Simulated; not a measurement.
InSe:

```
CELL_PARAMETERS angstrom
5.82639 -2.05465 0.00000
5.82639 2.05465 0.00000
-1.72323 0.00000 4.77135
ATOMIC_POSITIONS crystal
In 0.88820 0.88820 0.04684
In 0.11180 0.11180 0.95316
Se 0.66093 0.66093 0.66896
Se 0.33907 0.33907 0.33104
```

The cell comes from a database or a generator and needn't be the stable form of this composition.

Base run:

```yaml
Program: an electronic-structure code
Functional: r2SCAN
Potentials_or_basis: all-electron LAPW, scalar-relativistic
Cutoff: 240 eV
Density_cutoff: 959 eV
Basis_error_allowed: 0.002 eV/atom
k_mesh: 7 × 7 × 6
Occupations: fermi-dirac, width 0.05 eV
Spin: no spin polarisation
```

Its results: band gap on the k mesh 1.51 eV, indirect (least direct gap 1.63 eV); pressure -0.1 GPa; largest force 0.025 eV/Å.

The run is repeated on the same cell with these changes: functional from r2SCAN to LDA. What comes out?

Band gap on the k mesh 1.00 eV, indirect (least direct gap 1.07 eV); pressure -2.8 GPa; largest force 0.089 eV/Å.

r2SCAN gives the wider gap, since meta-GGAs in the generalised Kohn-Sham scheme recover part of the derivative discontinuity.

Caveats: spin-orbit coupling is left out, which moves the levels of the heavy elements.

A k mesh can miss the band edges.

Not every run made on this cell is shown here.

Wall time of the runs with 4 atoms in the input: LDA band structure, 51 s; r2SCAN band structure, 57 s. They ran on 2 threads of Arm Neoverse V2. The times give a sense of scale, and aren't a controlled comparison. The hosts were shared, so the times are rough. The program was a development build.
